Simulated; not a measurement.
Runs of the program on ThAs. It takes space group Fm-3m (No. 225, cubic). Conventional cell: a = 5.972 Å, b = 5.972 Å, c = 5.972 Å, α = 90.00°, β = 90.00°, γ = 90.00°. Th (site symmetry m-3m) is surrounded by 6 As at 2.99 Å. Around As (site symmetry m-3m) lie 6 Th at 2.99 Å.

| task | level | U | k mesh | cutoff (eV) | hubbard projectors | double counting | points for each segment of the path | gap on the mesh (eV) | pressure (GPa) |
| --- | --- | --- | --- | --- | --- | --- | --- | --- | --- |
| density of states | PBEsol+U | Th f U = 2 eV | 8 × 8 × 8 | 420 | ortho-atomic (the default) | fll (the default) | - | none | -0.4 |
| density of states | PBEsol+U | Th f U = 3 eV | 8 × 8 × 8 | 420 | ortho-atomic (the default) | fll (the default) | - | none | 0.1 |
| density of states | PBEsol+U | Th f U = 8 eV | 8 × 8 × 8 | 420 | ortho-atomic (the default) | fll (the default) | - | none | (b) |
| band structure | r2SCAN | - | 8 × 8 × 8 | 500 | - | - | 14 | none | 2.2 |
| band structure | BLYP | - | 8 × 8 × 8 | 420 | - | - | 14 | none | (a) |
| density of states | PBEsol | - | 8 × 8 × 8 | 420 | - | - | - | none | -1.4 |
| band structure | LDA | - | 8 × 8 × 8 | 420 | - | - | 14 | none | -3.2 |
| band structure | LDA | - | 6 × 6 × 6 | 420 | - | - | 14 | none | -3.2 |

Alike in all rows: potentials or basis built-in PAW; no spin polarisation; cell as given; smearing fermi-dirac 0.05 eV.

Fill in the values left out.

(a) 7.1; (b) 2.9.

Caveats: spin-orbit coupling is left out, which moves the levels of the heavy elements; the PAW data sets come from PBE, with cores solved anew for the run's functional, which leaves a small shift of forces and pressure; the magnetic or orbital state may not be the lowest (some runs); U without spin polarisation on a metal has little footing (some runs); the U is typed as a test and isn't derived for this compound (some runs).

A k mesh can miss the band edges, and the runs leave out spin-orbit coupling on As, Th.

A gap of «none» marks a metal or a gap under the smearing width.

Runs at the PBE level aren't shown here.

Time and hardware: 8 timed runs behind this (inputs of 2 atoms) needed 2.4 to 6.2 s of wall time each (median 4.2 s), on 2 threads of AMD EPYC 7R43 (Zen 3). For example: BLYP band structure, 3.2 s; LDA band structure (2 runs), 2.4 to 4.7 s each; r2SCAN band structure, 6.2 s. Launch command: `dft run input.yaml --threads 2 --pin off --max-ram 5632MiB --backend cpu --events-out ev --progress --plain --runs-dir out`. This isn't a like-for-like benchmark. The hosts were shared with other jobs. The program was a development build.
